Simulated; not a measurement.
## Calculated Zn-67 NMR of the central transition for ZnH₃CNO₃

Cell: a computed structure from the Materials Project (it need not be an observed phase), taken as it stands.

```cif
data_ZnH3CNO3
_symmetry_space_group_name_H-M 'Pna2_1'
_symmetry_Int_Tables_number 33
_cell_length_a 9.4447
_cell_length_b 8.3113
_cell_length_c 5.2391
_cell_angle_alpha 90.000
_cell_angle_beta 90.000
_cell_angle_gamma 90.000
loop_
_atom_site_label
_atom_site_type_symbol
_atom_site_symmetry_multiplicity
_atom_site_Wyckoff_symbol
_atom_site_fract_x
_atom_site_fract_y
_atom_site_fract_z
Zn Zn 4 a 0.6189 0.3169 0.2544
H5 H 4 a 0.8500 0.6034 0.1248
H9 H 4 a 0.0079 0.5818 0.9933
H13 H 4 a 0.9742 0.7349 0.1890
C C 4 a 0.8496 0.1252 0.9858
N N 4 a 0.9330 0.6663 0.0432
O25 O 4 a 0.4877 0.3928 0.9903
O29 O 4 a 0.7937 0.2555 0.0696
O33 O 4 a 0.7259 0.5116 0.3833
```

One atom of each set is listed.

All values are calculated (DFT, r2SCAN, plane waves and PAW, scalar-relativistic, 500 eV cutoff, Γ-centred 3×3×5 k-points, Fermi–Dirac smearing 0.02 eV), not measured.

Zn-67 has I = 5/2 and Q = 122.0 mb (Pyykkö 2018); at 21.1 T its Larmor frequency is ν₀ = 56.3 MHz. Only the quadrupole interaction is simulated: positions count from each site's isotropic chemical shift, and shift anisotropy, dipolar and J coupling are left out.

**Question.** Simulate the second-order pattern (static powder, Gaussian broadening 7 kHz) of site Zn (3 O at 1.96–2.02 Å, 1 N at 2.02 Å; also 2 O at 2.89–3.28 Å).

**Answer.** The calculation gives C_Q = 11.2 MHz and η = 0.92, so ν_Q = 1.68 MHz and the centre of gravity lies at -303 ppm (-17.0 kHz).

```tsv
offset (kHz)	height
-93.4	0
-89.7	2
-86.0	10
-82.3	21
-78.6	26
-74.9	28
-71.2	28
-67.5	29
-63.8	30
-60.1	31
-56.4	32
-52.7	33
-49.0	34
-45.3	36
-41.6	37
-37.9	39
-34.2	41
-30.5	44
-26.8	46
-23.1	49
-19.4	53
-15.7	59
-12.0	66
-8.3	78
-4.6	93
-0.9	100
2.8	100
6.5	87
10.2	63
13.9	42
17.6	32
21.3	29
25.0	28
28.7	26
32.4	25
36.1	23
39.8	19
43.5	9
47.2	2
50.9	0
```

At this cell the principal stresses reach 5 GPa in size with r2SCAN, which can matter for small gradients. The largest force is 0.8 eV/Å, so the atoms aren't at the calculated equilibrium and relaxing them would move these values. With these PAW files V_zz is typically within 2 to 3 % of all-electron values, but misses above 10 % occur on Zn.

Timing: the run behind this (36 atoms in its input) took 2.9 min of wall time on one thread of Intel Xeon Platinum 8259CL (Skylake/Cascade Lake). Command: `dft run input.yaml --threads 1 --pin off --max-ram 2560MiB --backend cpu --events-out ev --progress --plain --runs-dir out`. The host was shared with other jobs. The program was a development build.
